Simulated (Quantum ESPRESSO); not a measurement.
Crystal: TiPd.

```
Pd Ti
1.0
     3.18000    0.00000    0.00000
     0.00000    3.18000    0.00000
     0.00000    0.00000    3.18000
Pd Ti
1 1
Cartesian
  0.0000 0.0000 0.0000
  1.5900 1.5900 1.5900
```

| Item | Value |
| --- | --- |
| Program | Quantum ESPRESSO 7.5 |
| Task | phonons |
| Functional | LDA |
| Potentials or basis | JTH 2.0 LDA |
| Cutoff | 490 eV |
| Density cutoff | 2939 eV |
| k mesh | 8 × 8 × 8 |
| Occupations | cold, width 0.136 eV |
| Spin | no spin polarisation |
| Form of the LDA correlation | PW92 |
| Mixing beta | 0.5 |
| Most SCF iterations | 120 |
| SCF threshold | 4e-10 Ry |

The cell and the atoms were relaxed first, to 14.96 Å³/atom (a = 3.105 Å, b = 3.105 Å, c = 3.105 Å, α = 90.00°, β = 90.00°, γ = 90.00°), and the response was taken there.

Q: Where do the zone-centre optical modes lie?

A: T1u at 179 cm⁻¹ (IR).

Optical modes at Γ, degenerate ones joined:
| cm⁻¹ | components | symmetry | active in |
| --- | --- | --- | --- |
| 179 | 3 | T1u | IR |

Caveat: the mesh is thin for the phonons of a metal; the cutoff is low for these files, which shifts pressure and relaxed volume.

The LDA phonon run behind this took 7 min (wall time) on one thread of Arm Neoverse V1. The host was shared with other jobs, which can slow a run.
